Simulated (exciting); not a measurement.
Input of an exciting sodium run:

input.xml

```xml
<input>
  <title>HfS2</title>
  <structure speciespath="./" tshift="false">
    <crystal scale="1.88972612463">
      <basevect>3.639664180000 0.000000000000 0.000000000000</basevect>
      <basevect>-1.819832090000 3.152041641100 0.000000000000</basevect>
      <basevect>0.000000000000 0.000000000000 6.055562470000</basevect>
    </crystal>
    <species speciesfile="Hf.xml" rmt="2.3">
      <atom coord="0.000000000000 0.000000000000 0.000000000000"/>
    </species>
    <species speciesfile="S.xml" rmt="1.9">
      <atom coord="0.333333333300 0.666666666700 0.236047950000"/>
      <atom coord="0.666666666700 0.333333333300 0.763952050000"/>
    </species>
  </structure>
  <groundstate do="fromscratch" ngridk="8 8 5" rgkmax="6.5" gmaxvr="14" lmaxapw="10" lmaxmat="10" lmaxvr="8" stype="Methfessel-Paxton 1" swidth="0.00183747" nempty="16" ValenceRelativity="iora*" epsengy="1e-05" epspot="1e-05" maxscl="60" outputlevel="normal">
    <libxc exchange="XC_GGA_X_B86_MGC" correlation="XC_GGA_C_PBE"/>
  </groundstate>
  <properties>
    <bandstructure>
      <plot1d>
        <path steps="80">
          <point coord="0 0 0" label="G"/>
          <point coord="0.5 0 0" label="M"/>
          <point coord="0.3333333333 0.3333333333 0" label="K"/>
          <point coord="0 0 0" label="G"/>
          <point coord="0 0 0.5" label="A"/>
          <point coord="0.5 0 0.5" label="L"/>
          <point coord="0.3333333333 0.3333333333 0.5" label="H"/>
          <point coord="0 0 0.5" label="A" breakafter="true"/>
          <point coord="0.5 0 0.5" label="L"/>
          <point coord="0.5 0 0" label="M" breakafter="true"/>
          <point coord="0.3333333333 0.3333333333 0" label="K"/>
          <point coord="0.3333333333 0.3333333333 0.5" label="H"/>
        </path>
      </plot1d>
    </bandstructure>
    <dos nwdos="300" winddos="-0.6 0.5" inttype="tetra" ngrdos="100" nsmdos="1"/>
  </properties>
</input>
```

Potentials or basis: all-electron LAPW+lo, shipped species files, valence relativity iora*.

The run is started by

```bash
$ OMP_NUM_THREADS=1 exciting_smp
```

Task: Estimate the band gap on the k mesh.

Result: 1.21 eV, indirect (least direct gap 1.93 eV).

Task: Estimate the band gap along the path.

Result: 1.19 eV, indirect (least direct gap 1.98 eV).

States per cell in windows of 0.5 eV (zero at the valence-band top; states under -8 eV left out):
```tsv
from (eV)	total
-8.0	0.00
-7.5	0.00
-7.0	0.00
-6.5	0.00
-6.0	0.00
-5.5	0.00
-5.0	0.36
-4.5	1.11
-4.0	1.17
-3.5	1.59
-3.0	1.82
-2.5	1.89
-2.0	1.20
-1.5	1.57
-1.0	0.94
-0.5	0.41
0.0	0.01
0.5	0.00
1.0	0.28
1.5	0.86
2.0	1.10
2.5	0.70
3.0	0.94
3.5	1.60
4.0	0.55
4.5	0.13
5.0	0.98
5.5	1.49
6.0	0.89
6.5	0.96
7.0	0.88
7.5	1.70
```

Caveat: the tetrahedron DOS on this energy grid can lose part of the weight of narrow d or f bands; spin-orbit coupling is left out, which moves the levels of the heavy elements.

**What was measured.**

From “Stress-Tuned Optical Transitions in Layered 1T-MX2 (M=Hf, Zr, Sn; X=S, Se) Crystals”, 2022, pmc:9565717, for a bulk crystal of HfS2: band gap 1.96 eV (indirect).

Measured gap of HfS2: 1.96 eV (indirect; quoted in “Stress-Tuned Optical Transitions in Layered 1T-MX2 (M=Hf, Zr, Sn; X=S, Se) Crystals”, 2022, pmc:9565717). This calculation gives 1.19 eV (-0.77 eV). Spin-orbit coupling on Hf is left out. The value is that of B86bPBE, without temperature or zero-point motion. The cell is a database's relaxed one, not the measured one, which moves gaps too.

The B86bPBE band structure behind this (3 atoms in its input) took 2.7 min of wall time on one thread of Arm Neoverse V1. The host was shared, so the time is rough.
